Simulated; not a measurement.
**Trial structures of CO2**

CO2 was placed in 9 structures, taken from a database of computed structures, borrowed from other compounds or built from prototypes, and relaxed with PBEsol and then r2SCAN+rVV10 in a plane-wave code, symmetry kept. Energies are static, from a final single point; gaps are the least over its mesh and special points. Computed values for non-magnetic cells; some structures come from databases, others from prototypes and may be hypothetical.

| start | ends in | volume (Å³/atom) | energy, r2SCAN+rVV10 (meV/atom) | gap, r2SCAN+rVV10 (eV) | shaken (PBEsol) |
| --- | --- | --- | --- | --- | --- |
| database cell Cmce (6 atoms) | Cmce | 13.48 | 0 | 7.23 | returns (6 atoms) |
| SnS2 type (No. 186) | P6_3mc | 7.23 | 1787 | 5.00 | falls 1042 meV |
| PbI2 type (No. 166) | R-3m | 7.23 | 1787 | 4.85 | falls 1127 meV |
| database cell P4_2/mnm (6 atoms) | P4_2/mnm | 13.49 | 1 | 7.19 | returns (6 atoms) |
| CaF2 type (No. 225) | Fm-3m | 7.34 | 3813 | metal | falls 3300 meV |
| SiS2 type (No. 72) | Ibam | 9.76 | 461 | 8.74 | returns (6 atoms) |
| MgF2 type (No. 58) | Pnnm | 8.57 | 1518 | 1.08 | falls 1058 meV |
| ZrS2 type (No. 164) | P-3m1 | 7.23 | 1787 | 5.09 | falls 1212 meV |
| CrSi2 type (No. 139) | I4/mmm | 9.34 | 3652 | 0.53 | not tested |

Energies count from the lowest cell; the last column tells what a randomly displaced small cell does when relaxed without symmetry, which tests only the distortions that fit it.

The two lowest cells, from database cell Cmce (6 atoms) and database cell P4_2/mnm (6 atoms), differ by 1 meV an atom, too little for a functional to decide. Other structures, not tried here, could lie lower.

The falls are PBEsol's, in meV an atom on the shaken cell's own mesh; a cell that falls isn't a minimum, and its place in the table may change once it distorts.

The cells in order of energy (the first three):
- database cell Cmce (6 atoms): Cmce, 13.48 Å³ an atom. C is surrounded by 2 O at 1.16 Å; O is surrounded by 1 C at 1.16 Å.
- database cell P4_2/mnm (6 atoms): P4_2/mnm, 13.49 Å³ an atom. Around C lie 2 O at 1.16 Å; around O lie 1 C at 1.16 Å.
- SiS2 type (No. 72): Ibam, 9.76 Å³ an atom. Around C lie 4 O at 1.40 Å; around O lie 2 C at 1.40 Å.

The lowest symmetric cell:
```xyz
6
Lattice="2.6423 -2.3793 0.0000 2.6423 2.3793 0.0000 0.0000 0.0000 6.4312" Properties=species:S:1:pos:R:3 pbc="T T T"
C     0.0000    0.0000    0.0000
C     2.6423    0.0000    3.2156
O     2.6423   -1.4456    5.7419
O     2.6423    1.4456    0.6893
O     2.6423   -0.9336    2.5263
O     2.6423    0.9336    3.9049
```

Wall time of the runs with 3 to 6 atoms in the input: r2SCAN+rVV10 single point (9 runs), 2.9 to 13 s each; PBEsol relaxation (17 runs), 5.2 s to 10 min each; r2SCAN+rVV10 relaxation (9 runs), 8 s to 2.3 min each. They ran on 2 threads of various AMD EPYC, Arm Neoverse and Intel Xeon processors. Launch command: `dft run input.yaml --threads 2 --pin off --max-ram 2211MiB --backend cpu --events-out ev --progress --plain --runs-dir out`. This isn't a like-for-like benchmark. The hosts were shared with other jobs. The program was a development build.
